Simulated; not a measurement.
# What spin–orbit coupling does to the bands of LaHg$_{2}$

```xyz
3
Lattice="4.9580 0.0000 0.0000 -2.4790 4.2938 0.0000 0.0000 0.0000 3.6400" Properties=species:S:1:pos:R:3 pbc="T T T"
La    0.0000    0.0000    0.0000
Hg    0.0000    2.8625    1.8200
Hg    2.4790    1.4313    1.8200
```

Atom numbers follow the list: La1, Hg2, Hg3.

The cell is COD entry 1523851, as deposited and not checked against the literature; nothing was relaxed.

All numbers are computed: DFT, PBE, all-electron LAPW, scalar-relativistic; DFT, PBE, all-electron LAPW, Dirac equation with spin-orbit coupling.

Numerical set-up: a Γ-centred 8×8×9 k mesh, Fermi–Dirac smearing of 0.08 eV, basis error target 1 meV/atom, no spin polarisation.

Levels between -8 and 2 eV, each run counted from its own valence-band top where it has a gap, else its Fermi level. Scalar levels are listed once for both spins; with the coupling every spinor state is counted. Levels near the edges of the range can cross them.

Task: At Γ (0.000, 0.000, 0.000) the scalar-relativistic levels are -7.79, -7.66 (×2), -7.53 (×2), -7.23 (×2), -7.20, -6.86 (×2), -1.03 (×2), -0.42, -0.22, 1.47 (×2), 1.63, 1.75, 1.80 (×2). What are they with spin–orbit coupling?

Result: -6.95 (×2), -6.70 (×2), -6.65 (×2), -6.58 (×2), -6.54 (×2), -6.18 (×2), -1.25 (×2), -0.84 (×2), -0.35 (×2), -0.20 (×2), 1.42 (×2), 1.48 (×2), 1.67 (×2), 1.72 (×2), 1.79 (×2), 1.92 (×2).

Task: At L (0.500, 0.000, 0.500) the scalar-relativistic levels are -7.80, -7.78, -7.18, -6.91, -6.66, -6.57, -6.40, -4.85, -2.95, -1.61, -0.90, -0.23, 1.49, 1.62, 1.67, 1.76, 1.78, 1.86. What are they with spin–orbit coupling?

Result: -7.39 (×2), -6.90 (×2), -6.54 (×2), -6.33 (×2), -5.99 (×2), -5.98 (×2), -4.71 (×2), -2.92 (×2), -1.71 (×2), -0.82 (×2), -0.25 (×2), 1.46 (×2), 1.55 (×2), 1.62 (×2), 1.81 (×2), 1.87 (×2), 1.92 (×2).

Task: At A (0.000, 0.000, 0.500) the scalar-relativistic levels are -7.96 (×2), -7.61 (×2), -7.52 (×2), -6.89 (×2), -6.46, -5.11, -2.94, 0.85 (×2), 0.93 (×2), 1.25, 1.53, 1.77, 1.87 (×2), 1.91. What are they with spin–orbit coupling?

Result: -7.16 (×2), -6.93 (×2), -6.89 (×2), -6.87 (×2), -6.19 (×2), -6.06 (×2), -4.91 (×2), -2.95 (×2), 0.66 (×2), 0.81 (×2), 0.94 (×2), 1.02 (×2), 1.26 (×2), 1.50 (×2), 1.82 (×2), 1.90 (×2), 1.94 (×2), 1.97 (×2).

Of two timed runs behind this (inputs of 3 atoms), the shorter took 50 s of wall time and the longer 13 min, on one thread of Intel Xeon (where recorded). Launch command of the longer: `dft run input.yaml --threads 1 --pin off --max-ram 4096MiB --backend cpu --events-out ev --progress --plain --runs-dir out`. Some hosts were shared, and the program was a development build.
